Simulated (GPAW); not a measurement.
# Au (Fm-3m) in GPAW: reference runs

Aim: a first look at Au with PBE, on the cell as given and on a disturbed one.

All numbers are computed with GPAW 26.7.0; they aren't measurements. Logs are shortened: lines on timing, memory, paths and dates and some standing lists are left out, and cuts for length are marked. The log counts tension as positive stress, the text compression.

## 1. The structure

The structure is cubic, space group Fm-3m (No. 225). Conventional cell: a = 4.070 Å, b = 4.070 Å, c = 4.070 Å, α = 90.00°, β = 90.00°, γ = 90.00°. Around Au (site symmetry m-3m) lie 12 Au at 2.88 Å.

## 2. Single point, PBE

Contents of run.py:

```python
from ase import Atoms
from ase.dft.bandgap import bandgap
from ase.io import write
from ase.units import Bohr, GPa
from gpaw import GPAW, PW
from gpaw.elf import elf_from_dft_calculation

atoms = Atoms(['Au'],
              cell=[[0.0, 2.035, 2.035],
                    [2.035, 0.0, 2.035],
                    [2.035, 2.035, 0.0]],
              scaled_positions=[[0.0, 0.0, 0.0]],
              pbc=True)

calc = GPAW(mode=PW(600),
            xc='PBE',
            kpts={'size': (11, 11, 11), 'gamma': True},
            occupations={'name': 'fermi-dirac', 'width': 0.05},
            nbands=14,
            convergence={'density': 1e-05, 'energy': 1e-05},
            maxiter=150,
            txt='gpaw.txt')
atoms.calc = calc
energy = atoms.get_potential_energy()
forces = atoms.get_forces()
stress = atoms.get_stress()
calc.write('gs.gpw')
write('result.traj', atoms)
print(f'Energy: {energy:.6f} eV')
print('Forces (eV/A):')
print(forces.round(4))
print('Stress (GPa):', (stress / GPa).round(3))
print('Fermi level:', round(calc.get_fermi_level(), 4), 'eV')
print(f'Gap: {bandgap(calc)[0]:.4f} eV, direct: {bandgap(calc, direct=True)[0]:.4f} eV')

# fields on the real-space grid
write('density.cube', atoms, data=calc.get_pseudo_density() * Bohr**3)
write('potential.cube', atoms, data=calc.get_electrostatic_potential())
write('elf.cube', atoms, data=elf_from_dft_calculation(calc).data)
```

Potentials or basis: GPAW PAW data sets (gpaw-data 1.2.1), pw.

Command:

```
OMP_NUM_THREADS=1 python run.py
```

gpaw.txt:

```text
__  _  _
 | _ |_)|_||  |
 |__||  | ||/\| - 26.7.0

Input parameters:
  mode=PW(ecut=600.0),
  convergence={'density': 1e-05, 'energy': 1e-05},
  kpts=MonkhorstPack(size=(11, 11, 11), gamma=True),
  maxiter=150,
  nbands=14,
  occupations=Occupations(name='fermi-dirac', width=0.05),
  xc=XC(name='PBE')

Diagonalizing LCAO Hamiltonian
Converting LCAO to pw mode

       Au

Atoms  # Å, Bohr magnetons
|   | symbol |        x |        y |        z |    initial magnetic moments |
|---|--------|----------|----------|----------|-----------------------------|
| 0 |     Au | 0.000000 | 0.000000 | 0.000000 | ( 0.0000,  0.0000,  0.0000) |

Unit cell  # Å
| periodic |        x |        y |        z |  lengths |    angles |
|----------|----------|----------|----------|----------|-----------|
|      yes | 0.000000 | 2.035000 | 2.035000 | 2.877925 | 60.000000 |
|      yes | 2.035000 | 0.000000 | 2.035000 | 2.877925 | 60.000000 |
|      yes | 2.035000 | 2.035000 | 0.000000 | 2.877925 | 60.000000 |

Number of symmetries: 48
Symmetry operations  # r_c * U_cc + t_c -> r_c
|    | kind |            matrix            |
|----|------|------------------------------|
|  0 |  σ   |  1, 0, 0,  1, 0,-1,  1,-1, 0 |
|  1 |  C2  |  1, 0, 0,  1,-1, 0,  1, 0,-1 |
|  2 |  E   |  1, 0, 0,  0, 1, 0,  0, 0, 1 |
|  3 |  σ   |  1, 0, 0,  0, 0, 1,  0, 1, 0 |
|  4 |  C4  |  1, 0,-1,  1, 0, 0,  1,-1, 0 |
|  5 |  S6  |  1, 0,-1,  1,-1, 0,  1, 0, 0 |
|  6 |  σ   |  1, 0,-1,  0, 1,-1,  0, 0,-1 |
|  7 |  C3  |  1, 0,-1,  0, 0,-1,  0, 1,-1 |
|  8 |  S6  |  1,-1, 0,  1, 0, 0,  1, 0,-1 |
|  9 |  C4  |  1,-1, 0,  1, 0,-1,  1, 0, 0 |
| 10 |  C3  |  1,-1, 0,  0,-1, 1,  0,-1, 0 |
| 11 |  σ   |  1,-1, 0,  0,-1, 0,  0,-1, 1 |
| 12 |  σ   |  0, 1, 0,  1, 0, 0,  0, 0, 1 |
| 13 |  C4  |  0, 1, 0,  0, 1,-1, -1, 1, 0 |
| 14 |  C3  |  0, 1, 0,  0, 0, 1,  1, 0, 0 |
| 15 |  S6  |  0, 1, 0, -1, 1, 0,  0, 1,-1 |
| 16 |  C2  |  0, 1,-1,  1, 0,-1,  0, 0,-1 |
| 17 |  σ   |  0, 1,-1,  0, 1, 0, -1, 1, 0 |
| 18 |  S4  |  0, 1,-1,  0, 0,-1,  1, 0,-1 |
| 19 |  C4  |  0, 1,-1, -1, 1, 0,  0, 1, 0 |
| 20 |  C3  |  0, 0, 1,  1, 0, 0,  0, 1, 0 |
| 21 |  σ   |  0, 0, 1,  0, 1, 0,  1, 0, 0 |
| 22 |  S6  |  0, 0, 1,  0,-1, 1, -1, 0, 1 |
| 23 |  C4  |  0, 0, 1, -1, 0, 1,  0,-1, 1 |
| 24 |  S4  |  0, 0,-1,  1, 0,-1,  0, 1,-1 |
| 25 |  C3  |  0, 0,-1,  0, 1,-1,  1, 0,-1 |
| 26 |  C2  |  0, 0,-1,  0,-1, 0, -1, 0, 0 |
| 27 |  S6  |  0, 0,-1, -1, 0, 0,  0,-1, 0 |
| 28 |  S4  |  0,-1, 1,  1,-1, 0,  0,-1, 0 |
| 29 |  C4  |  0,-1, 1,  0, 0, 1, -1, 0, 1 |
| 30 |  C2  |  0,-1, 1,  0,-1, 0,  1,-1, 0 |
| 31 |  σ   |  0,-1, 1, -1, 0, 1,  0, 0, 1 |
| 32 |  C3  |  0,-1, 0,  1,-1, 0,  0,-1, 1 |
| 33 |  S6  |  0,-1, 0,  0, 0,-1, -1, 0, 0 |
| 34 |  S4  |  0,-1, 0,  0,-1, 1,  1,-1, 0 |
| 35 |  C2  |  0,-1, 0, -1, 0, 0,  0, 0,-1 |
| 36 |  C2  | -1, 1, 0,  0, 1, 0,  0, 1,-1 |
| 37 |  S6  | -1, 1, 0,  0, 1,-1,  0, 1, 0 |
| 38 |  S4  | -1, 1, 0, -1, 0, 1, -1, 0, 0 |
| 39 |  C3  | -1, 1, 0, -1, 0, 0, -1, 0, 1 |
| 40 |  S6  | -1, 0, 1,  0, 0, 1,  0,-1, 1 |
| 41 |  C2  | -1, 0, 1,  0,-1, 1,  0, 0, 1 |
| 42 |  C3  | -1, 0, 1, -1, 1, 0, -1, 0, 0 |
| 43 |  S4  | -1, 0, 1, -1, 0, 0, -1, 1, 0 |
| 44 |  C2  | -1, 0, 0,  0, 0,-1,  0,-1, 0 |
| 45 |  i   | -1, 0, 0,  0,-1, 0,  0, 0,-1 |
| 46 |  σ   | -1, 0, 0, -1, 1, 0, -1, 0, 1 |
| 47 |  C2  | -1, 0, 0, -1, 0, 1, -1, 1, 0 |

BZ-sampling:
  Number of BZ points: 1331
  Number of IBZ points: 56

  Monkhorst-Pack size: [11, 11, 11]
  Monkhorst-Pack shift: [0, 0, 0]

K-points  # in reciprocal-cell coordinates
|     |                                coordinates |     weight |
|-----|--------------------------------------------|------------|
|   0 | (  0.00000000,   0.00000000,   0.00000000) | 0.00075131 |
|   1 | (  0.09090909,   0.09090909,   0.00000000) | 0.00450789 |
|   2 | (  0.09090909,   0.09090909,   0.09090909) | 0.00601052 |
|   3 | (  0.18181818,   0.09090909,   0.09090909) | 0.00901578 |
|   4 | (  0.18181818,   0.18181818,   0.00000000) | 0.00450789 |
|   5 | (  0.18181818,   0.18181818,   0.09090909) | 0.01803156 |
|   6 | (  0.18181818,   0.18181818,   0.18181818) | 0.00601052 |
|   7 | (  0.27272727,   0.18181818,   0.09090909) | 0.01803156 |
|   8 | (  0.27272727,   0.18181818,   0.18181818) | 0.01803156 |
|   9 | (  0.27272727,   0.27272727,   0.00000000) | 0.00450789 |
| ... |                                            |            |
|  55 | (  0.45454545,   0.45454545,   0.45454545) | 0.00601052 |

Plane wave coefficients: 572
Cutoff: 600.0 eV

Spin-components: 1 (collinear spins)
Bands:           14
Projectors:      6
Spin-degeneracy: 2
Datatype:        complex128

Density:
  Valence electrons: 11.0
  Components: 1
  Grid points: [18 18 18]
  Charge: 0.0  # |e|

Potential:
  Grid points: [18 18 18]

species:
  Au:
    name:    Gold
    Z:       79.0
    valence: 11
    core:    68
    charge:  0.0  # [|e|]
    compensation charges:
      type: gauss
      rc: 0.42  # [Å]
      lmax: 2
    cutoffs:
      filter: 2.33  # [Å]
      core: 2.81  # [Å]
    projectors
    | kind |    occ | energy [eV] | rcut [Å] |
    |------|--------|-------------|----------|
    |   6s |  1.000 |      -5.728 |    1.323 |
    |   6p |  0.000 |      -0.775 |    1.323 |
    |   5d | 10.000 |      -6.891 |    1.323 |
    |    s |        |      21.484 |    1.323 |
    |    p |        |      26.436 |    1.323 |
    |    d |        |      20.321 |    1.323 |

    Using partial waves for Au as LCAO basis

Reference energy: -516598.271109  # eV

eigensolver:
  PPCG
  Converge bands: occupied
  niter=2

density mixing:
  MSR1-Mixer
  Pratt-step length: 0.05
  Maximum mixing coefficient: 0.75
  Old densities: 10
  SVD Regularization: 0.005
  Good broyden scale: 1.0
  Trust region scale: 1.0
  Backstep threshold: 4.0
  History deletion threshold: 6.0
  Fourier metric: weight=20.0, sigma=0.015

occupation numbers:
  Fermi-Dirac:
    width: 0.0500  # eV

poisson solver:
  ecut: 4800.0  # eV

xc functional:
[... 9 lines left out ...]
|iter     | |      energy | eigst |  dens |
|---------|-|-------------|-------|-------|
|iter:   1| |   -3.404291 | -0.43 |       |
|iter:   2| |   -3.346108 | -2.83 | -1.10 |
|iter:   3| |   -3.123004 | -2.26 | -1.14 |
|iter:   4| |   -3.120462 | -4.41 | -2.04 |
|iter:   5| |   -3.119687 | -4.33 | -2.36 |
|iter:   6| |   -3.119684 | -6.32 | -3.78 |
|iter:   7| |   -3.119683c| -7.41c| -4.07 |
|iter:   8| |   -3.119683c| -8.81c| -5.26c|

Converged in 8 steps
Energy contributions relative to reference atoms: (reference = -516598.271109)

Energy contributions:
  Kinetic:          -3.668421
  Coulomb:           2.706203
  Zero:              0.151768
  External:          0.000000
  Xc:               -2.308476
  Entropy:          -0.001515
  Spinorbit:         0.000000
  ----------------------------
  Free energy:      -3.120440
  Extrapolated:     -3.119683

dipole moment: (-13.904753, -13.904753, -13.904753)  # |e|*Ang

Fermi level: 10.181
Eigenvalues  # (at kpt = [0.000, 0.000, 0.000])
| band index |      eig [eV] | occ [0-2] |
|------------|---------------|-----------|
|          0 |         0.195 |     2.000 |
|          1 |         5.397 |     2.000 |
|          2 |         5.397 |     2.000 |
|          3 |         5.397 |     2.000 |
|          4 |         6.936 |     2.000 |
|          5 |         6.936 |     2.000 |
|          6 |        25.924 |     0.000 |
|          7 |        29.781 |     0.000 |
|          8 |        29.781 |     0.000 |
|          9 |        29.781 |     0.000 |
|         10 |        33.809 |     0.000 |
|         11 |        38.240 |     0.000 |
|         12 |        38.240 |     0.000 |
|         13 |        38.240 |     0.000 |

No gap
No difference between direct/indirect transitions

Forces  # eV/Ang
|        x |       y |        z |
|----------|---------|----------|
| -0.00000 | 0.00000 | -0.00000 |  # Au   0

Stress tensor  # eV/Ang^3
|         x |         y |         z |
|-----------|-----------|-----------|
| -0.083073 | -0.000000 |  0.000000 |
| -0.000000 | -0.083073 |  0.000000 |
|  0.000000 |  0.000000 | -0.083073 |

# Writing to gs.gpw (mode='')
```

Run time: 12 s. Hardware: 1 thread of Arm Neoverse V1, shared host; peak memory 0.13 GiB.

Results:

* Free energy: -3.1204 eV
* Pressure: 13.3 GPa
* Band gap on the k mesh: none (metal or under the smearing width)

Levels at points of the mesh, in eV from the Fermi level:
```csv
k point,band 4,band 5,band 6,band 7,band 8,band 9
"(0.00, 0.00, 0.00)",-4.78,-3.25,-3.25,15.74,19.60,19.60
```

Caveat: with this Au data set, volumes or pressures lay over 1.5 % or 2 GPa off other programs in two to four cells of ten. The run has no spin-orbit coupling, so splittings on Au are missing.

## 3. Single point, PBE (cell strained at random at fixed volume)

Contents of run.py:

```python
from ase import Atoms
from ase.dft.bandgap import bandgap
from ase.io import write
from ase.units import GPa
from gpaw import GPAW, PW

atoms = Atoms(['Au'],
              cell=[[0.059518, 2.032784, 2.023902],
                    [2.062843, 0.030146, 2.053275],
                    [2.074132, 2.073445, 0.018857]],
              scaled_positions=[[-0.001896, -0.004175, 0.01853]],
              pbc=True)

calc = GPAW(mode=PW(600),
            xc='PBE',
            kpts={'size': (11, 11, 11), 'gamma': True},
            occupations={'name': 'fermi-dirac', 'width': 0.05},
            nbands=14,
            convergence={'density': 1e-05, 'energy': 1e-05},
            maxiter=150,
            txt='gpaw.txt')
atoms.calc = calc
energy = atoms.get_potential_energy()
forces = atoms.get_forces()
stress = atoms.get_stress()
calc.write('gs.gpw')
write('result.traj', atoms)
print(f'Energy: {energy:.6f} eV')
print('Forces (eV/A):')
print(forces.round(4))
print('Stress (GPa):', (stress / GPa).round(3))
print('Fermi level:', round(calc.get_fermi_level(), 4), 'eV')
print(f'Gap: {bandgap(calc)[0]:.4f} eV, direct: {bandgap(calc, direct=True)[0]:.4f} eV')
```

Potentials or basis: GPAW PAW data sets (gpaw-data 1.2.1), pw.

Command:

```
OMP_NUM_THREADS=1 python run.py
```

gpaw.txt:

```text
__  _  _
 | _ |_)|_||  |
 |__||  | ||/\| - 26.7.0

Input parameters:
  mode=PW(ecut=600.0),
  convergence={'density': 1e-05, 'energy': 1e-05},
  kpts=MonkhorstPack(size=(11, 11, 11), gamma=True),
  maxiter=150,
  nbands=14,
  occupations=Occupations(name='fermi-dirac', width=0.05),
  xc=XC(name='PBE')

Diagonalizing LCAO Hamiltonian
Converting LCAO to pw mode

       Au

Atoms  # Å, Bohr magnetons
|   | symbol |        x |        y |         z |    initial magnetic moments |
|---|--------|----------|----------|-----------|-----------------------------|
| 0 |     Au | 0.029708 | 0.034441 | -0.012060 | ( 0.0000,  0.0000,  0.0000) |

Unit cell  # Å
| periodic |        x |        y |        z |  lengths |    angles |
|----------|----------|----------|----------|----------|-----------|
|      yes | 0.059518 | 2.032784 | 2.023902 | 2.869134 | 59.131837 |
|      yes | 2.062843 | 0.030146 | 2.053275 | 2.910699 | 58.661151 |
|      yes | 2.074132 | 2.073445 | 0.018857 | 2.932840 | 58.691304 |

Number of symmetries: 1
Symmetry operations  # r_c * U_cc + t_c -> r_c
|   | kind |            matrix            |
|---|------|------------------------------|
| 0 |  E   |  1, 0, 0,  0, 1, 0,  0, 0, 1 |

BZ-sampling:
  Number of BZ points: 1331
  Number of IBZ points: 666

  Monkhorst-Pack size: [11, 11, 11]
  Monkhorst-Pack shift: [0, 0, 0]

K-points  # in reciprocal-cell coordinates
|     |                                coordinates |     weight |
|-----|--------------------------------------------|------------|
|   0 | (  0.00000000,   0.00000000,   0.00000000) | 0.00075131 |
|   1 | (  0.00000000,   0.00000000,   0.09090909) | 0.00150263 |
|   2 | (  0.00000000,   0.00000000,   0.18181818) | 0.00150263 |
|   3 | (  0.00000000,   0.00000000,   0.27272727) | 0.00150263 |
|   4 | (  0.00000000,   0.00000000,   0.36363636) | 0.00150263 |
[... 75 lines left out ...]
poisson solver:
  ecut: 4800.0  # eV

xc functional:
[... 9 lines left out ...]
|iter     | |      energy | eigst |  dens |
|---------|-|-------------|-------|-------|
|iter:   1| |   -3.398812 | -0.43 |       |
|iter:   2| |   -3.340456 | -2.83 | -1.10 |
|iter:   3| |   -3.115842 | -2.25 | -1.14 |
|iter:   4| |   -3.113296 | -4.41 | -2.04 |
|iter:   5| |   -3.112515 | -4.32 | -2.36 |
|iter:   6| |   -3.112512 | -6.43 | -3.79 |
|iter:   7| |   -3.112511c| -7.43c| -4.07 |
|iter:   8| |   -3.112511c| -8.82c| -5.22c|

Converged in 8 steps
Energy contributions relative to reference atoms: (reference = -516598.271109)

Energy contributions:
  Kinetic:          -3.581282
  Coulomb:           2.631873
  Zero:              0.152193
  External:          0.000000
  Xc:               -2.314303
  Entropy:          -0.001987
  Spinorbit:         0.000000
  ----------------------------
  Free energy:      -3.113505
  Extrapolated:     -3.112511

dipole moment: (0.419116, 0.259144, 13.763860)  # |e|*Ang

Fermi level: 10.170
Eigenvalues  # (at kpt = [0.000, 0.000, 0.000])
| band index |      eig [eV] | occ [0-2] |
|------------|---------------|-----------|
|          0 |         0.194 |     2.000 |
|          1 |         5.197 |     2.000 |
|          2 |         5.354 |     2.000 |
|          3 |         5.600 |     2.000 |
|          4 |         6.926 |     2.000 |
|          5 |         6.975 |     2.000 |
|          6 |        25.863 |     0.000 |
|          7 |        29.099 |     0.000 |
|          8 |        29.739 |     0.000 |
|          9 |        30.608 |     0.000 |
|         10 |        33.784 |     0.000 |
|         11 |        37.715 |     0.000 |
|         12 |        38.129 |     0.000 |
|         13 |        38.866 |     0.000 |

No gap
No difference between direct/indirect transitions

Forces  # eV/Ang
|       x |       y |        z |
|---------|---------|----------|
| 0.00000 | 0.00000 | -0.00000 |  # Au   0

Stress tensor  # eV/Ang^3
|         x |         y |         z |
|-----------|-----------|-----------|
| -0.085310 |  0.015106 |  0.010940 |
|  0.015106 | -0.084256 | -0.001759 |
|  0.010940 | -0.001759 | -0.083918 |

# Writing to gs.gpw (mode='')
```

stdout:

```text
Energy: -3.112511 eV
Forces (eV/A):
[[ 0.  0. -0.]]
Stress (GPa): [-13.668 -13.499 -13.445  -0.282   1.753   2.42 ]
Fermi level: 10.1698 eV
Gap: 0.0000 eV, direct: 0.0000 eV
```

Run time: 2.4 min. Hardware: 1 thread of AMD EPYC 7R43 (Zen 3), shared host; peak memory 0.27 GiB.

What came out:

```
Free energy            : -3.1135 eV
Pressure               : 13.5 GPa
Band gap on the k mesh : none (metal or under the smearing width)
```

Stress tensor (GPa, compression positive):
```
13.67 -2.42 -1.75
-2.42 13.50  0.28
-1.75  0.28 13.45
```

Caveat: with this Au data set, volumes or pressures lay over 1.5 % or 2 GPa off other programs in two to four cells of ten. Spin-orbit coupling is left out, which matters for the levels of Au.

## 4. Equation of state, PBE

Contents of run.py:

```python
from ase.eos import EquationOfState
from ase.io import Trajectory, read
from ase.units import GPa
from gpaw import GPAW, PW

atoms = read('POSCAR')

traj = Trajectory('eos.traj', 'w')
volumes, energies = [], []
for x in [0.94, 0.96, 0.98, 1.0, 1.02, 1.04, 1.06]:
    a = atoms.copy()
    a.set_cell(atoms.cell * x**(1 / 3), scale_atoms=True)
    calc = GPAW(mode=PW(600),
                xc='PBE',
                kpts={'size': (11, 11, 11), 'gamma': True},
                occupations={'name': 'fermi-dirac', 'width': 0.05},
                nbands=14,
                convergence={'density': 1e-05, 'energy': 1e-05},
                maxiter=150,
                txt=f'eos-{x:.2f}.txt')
    a.calc = calc
    energies.append(a.get_potential_energy(force_consistent=True))
    volumes.append(a.get_volume())
    p = -a.get_stress()[:3].mean() / GPa
    calc.write(f'eos-{x:.2f}.gpw')
    traj.write(a)
    print(f'{x:.2f} {volumes[-1]:10.4f} A^3 {energies[-1]:14.6f} eV {p:9.3f} GPa', flush=True)

v0, e0, B = EquationOfState(volumes, energies, eos='birchmurnaghan').fit()
print(f'V0 = {v0:.4f} A^3, E0 = {e0:.6f} eV, B0 = {B / GPa:.2f} GPa')
```

Contents of POSCAR:

```
Au
1.0
    0.0000000000      2.0350000000      2.0350000000
    2.0350000000      0.0000000000      2.0350000000
    2.0350000000      2.0350000000      0.0000000000
Au
1
Direct
    0.0000000000      0.0000000000      0.0000000000
```

Command:

```
OMP_NUM_THREADS=1 python run.py
```

Run time: 84 s. Hardware: 1 thread of AMD EPYC 7R43 (Zen 3), shared host; peak memory 0.19 GiB.

The run converged. Its results:

```
Equilibrium volume : 18.19 Å³/atom (rough: see the caveat)
Bulk modulus       : 139 GPa (rough)
```

Energy against volume, from the lowest point:
| volume (Å³/atom) | energy (meV/atom) |
| --- | --- |
| 15.843 | 179.31 |
| 16.181 | 124.48 |
| 16.518 | 81.36 |
| 16.855 | 48.50 |
| 17.192 | 24.68 |
| 17.529 | 8.84 |
| 17.866 | 0.00 |

Caveat: with this Au data set, volumes or pressures lay over 1.5 % or 2 GPa off other programs in two to four cells of ten; the minimum lies near or beyond the end of the volumes run. The run has no spin-orbit coupling, so splittings on Au are missing.

## 5. Summary

| task | cell | gap on the mesh (eV) | pressure (GPa) |
| --- | --- | --- | --- |
| single point | as given | none | 13.3 |
| single point | cell strained at random at fixed volume | none | 13.5 |
| equation of state | as given | - | - |

Alike in all rows: level PBE; potentials or basis GPAW PAW data sets (gpaw-data 1.2.1), pw; no spin polarisation; k mesh 11 × 11 × 11; cutoff (eV) 600; smearing fermi-dirac 0.05 eV.

Caveats: with this Au data set, volumes or pressures lay over 1.5 % or 2 GPa off other programs in two to four cells of ten; the minimum lies near or beyond the end of the volumes run (some runs).

Absolute energies hang on the potentials; compare differences alone.
